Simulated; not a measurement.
## BaZn (Pm-3m): electronic heat capacity and spin susceptibility from the density of states

Computed with an electronic-structure code, DFT r2SCAN, scalar-relativistic, plane waves, PAW.

Settings: cutoff 500 eV, Γ-centred mesh 10×10×10 on the computed 2-atom cell, Gaussian smearing of 0.10 eV; no spin polarisation.

Relaxed cell: Pm-3m, a = 4.079 Å, b = 4.079 Å, c = 4.079 Å, α = 90.00°, β = 90.00°, γ = 90.00°, 2 atoms in the primitive cell. Whether it is the stable form of this composition wasn't checked.

The density of states at the Fermi level is 1.451 states/eV in the cell of 2 atoms (1 formula unit; both spins, tetrahedra on a 15×15×15 mesh).

**Question.** What Sommerfeld coefficient and Pauli susceptibility does this give?

**Answer.** Per formula unit N(E_F) = 1.451 states/eV. γ = (π²/3) k_B² N(E_F) N_A = 2.357 mJ/(mol K²) per state/eV, so γ = 3.4 mJ/(mol K²), a mole of formula units. χ_P = μ_B² N(E_F) N_A = 3.23×10⁻⁵ emu/mol per state/eV gives 4.7×10⁻⁵ emu/mol. This is the bare band result: a measured γ of the same phase is as a rule larger by a factor 1 + λ from phonons and spin fluctuations, the spin part of χ is larger by the Stoner factor, and a measured χ also holds orbital and core terms. N(E_F) at one energy is sensitive to the mesh where the density of states has sharp peaks.

Spin-orbit coupling is left out, which matters for the bands of heavy elements.

Cost: 1 run of about 0.28 core-minutes, on Intel Xeon 6975P-C (Granite Rapids) (shared hosts).